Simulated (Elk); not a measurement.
**Semilocal against TB-mBJ bands of ZnSe (F-43m)**

```
Zn Se
1.0
     0.00000    2.83380    2.83380
     2.83380    0.00000    2.83380
     2.83380    2.83380    0.00000
Zn Se
1 1
Direct
  0.00000 0.00000 0.00000
  0.75000 0.75000 0.75000
```

Level of theory, where no other is named: PBEsol, all-electron APW+lo in Elk 11.2.3 with local patches, scalar-relativistic. k mesh 8×8×8, Fermi-Dirac smearing of 0.027 eV, RKmax 7.5. Cell and positions are as listed in the database, not relaxed.

(1) The PBEsol gap on a 16×16×16 mesh is 1.159 eV. What does the TB-mBJ potential give (16×16×16 mesh)?

(2) How do the optical peaks compare (independent particles; heights depend on the line widths given, and the highest peak can be another feature in each run)?

(3) How do the band masses compare? Directions are Cartesian, branches that no parabola fits are left out, and branches are counted from each run's own edge, so equal numbers needn't be the same band.

(4) On TB-mBJ bands, with local fields and a 10×10×10 mesh, what does TDDFT give with the bootstrap kernel?

(5) On TB-mBJ bands, with local fields and a 10×10×10 mesh, what does TDDFT give with the random-phase approximation with local fields?

(6) How do the TB-mBJ gap and conduction levels move with ln V (eV, read on the k mesh of the ground-state run, against the valence maximum; volume scaled by ±3 % with shape and fractional positions held)?

(7) And with spin-orbit coupling (10×10×10 mesh, c = 1.271)?

Results:

(1) 2.881 eV with c = 1.271; the least direct gap is 2.881 eV.

(2) PBEsol:

```
Window top                 : 30 eV
Line width                 : 0.1361 eV
Further gaussian width     : 0.3 eV
Highest loss peak energy x : 17.32 eV
Highest loss peak height x : 2.178
Highest eps2 peak energy x : 5.387 eV
Highest eps2 peak height x : 13
```

TB-mBJ:

```json
{
  "Window top": "30 eV",
  "Line width": "0.1361 eV",
  "Further gaussian width": "0.3 eV",
  "Highest loss peak energy x": "16.49 eV",
  "Highest loss peak height x": "2.097",
  "Highest eps2 peak energy x": "6.274 eV",
  "Highest eps2 peak height x": "11.22",
  "Refractive index at 1 eV, x-polarised": "2.35",
  "Refractive index at 2 eV, x-polarised": "2.44"
}
```

(3) PBEsol:

```
Band gap : 1.159 eV
```

| side | k a (r.l.u.) | k b (r.l.u.) | k c (r.l.u.) | direction | number | level from edge (eV) | band mass (mₑ) |
| --- | --- | --- | --- | --- | --- | --- | --- |
| conduction | 0 | 0 | 0 | 100 | 1 | 0 | 0.0872 |
| conduction | 0 | 0 | 0 | 110 | 1 | 0 | 0.0873 |
| conduction | 0 | 0 | 0 | 111 | 1 | 0 | 0.0873 |

TB-mBJ:

```json
{"Band gap": "2.881 eV"}
```

| side | k a (r.l.u.) | k b (r.l.u.) | k c (r.l.u.) | direction | number | level from edge (eV) | band mass (mₑ) |
| --- | --- | --- | --- | --- | --- | --- | --- |
| conduction | 0 | 0 | 0 | 100 | 1 | 0 | 0.191 |
| conduction | 0 | 0 | 0 | 110 | 1 | 0 | 0.191 |
| conduction | 0 | 0 | 0 | 111 | 1 | 0 | 0.191 |

(4) 

* Window top: 30 eV
* Line width: 0.1361 eV
* Further gaussian width: 0.3 eV
* Highest loss peak energy x: 15.85 eV
* Highest loss peak height x: 1.832
* Highest eps2 peak energy x: 6.022 eV
* Highest eps2 peak height x: 9.488
* Refractive index at 1 eV, x-polarised: 2.334
* Refractive index at 2 eV, x-polarised: 2.442

(5) 

```json
{
  "Window top": "30 eV",
  "Line width": "0.1361 eV",
  "Further gaussian width": "0.3 eV",
  "Highest loss peak energy x": "15.91 eV",
  "Highest loss peak height x": "1.749",
  "Highest eps2 peak energy x": "6.353 eV",
  "Highest eps2 peak height x": "8.022",
  "Refractive index at 1 eV, x-polarised": "2.195",
  "Refractive index at 2 eV, x-polarised": "2.277"
}
```

(6) 

| Property | Result |
| --- | --- |
| Gap slope | -3.549 eV |
| TB-mBJ c slope | -0.05702 |

```csv
name,level slope (eV)
Gamma,-3.55
L,-1.18
K,1.34
X,2.61
W,0.43
```

(7) The gap on the mesh becomes 2.770 eV (second variation, which gives heavy p splittings somewhat low).

Limits of these numbers: no spin-orbit coupling on heavy atoms; TB-mBJ has no energy functional, levels alone carry meaning; semilocal gaps are low, and what follows the gap (onsets, screening, light masses) shifts with it; filled d bands lie too high at this level, so their transitions start too early; this read-out of Elk was held against a second program or published values on a few crystals only; spectra summed at the mesh points alone; narrow gap on a mesh point, low-energy response too large; TB-mBJ tends to narrow bands, so its masses often come out heavy; local fields cut at few waves; the program warns of few empty states or of its linearisation energies.

Timing: 12 timed runs behind this (inputs of 2 atoms) took 9.9 s to 12 min of wall time each (median 55 s), on one thread of Arm Neoverse V1. Launch command: `OMP_NUM_THREADS=1 elk`. The hosts were shared, so the times are rough.
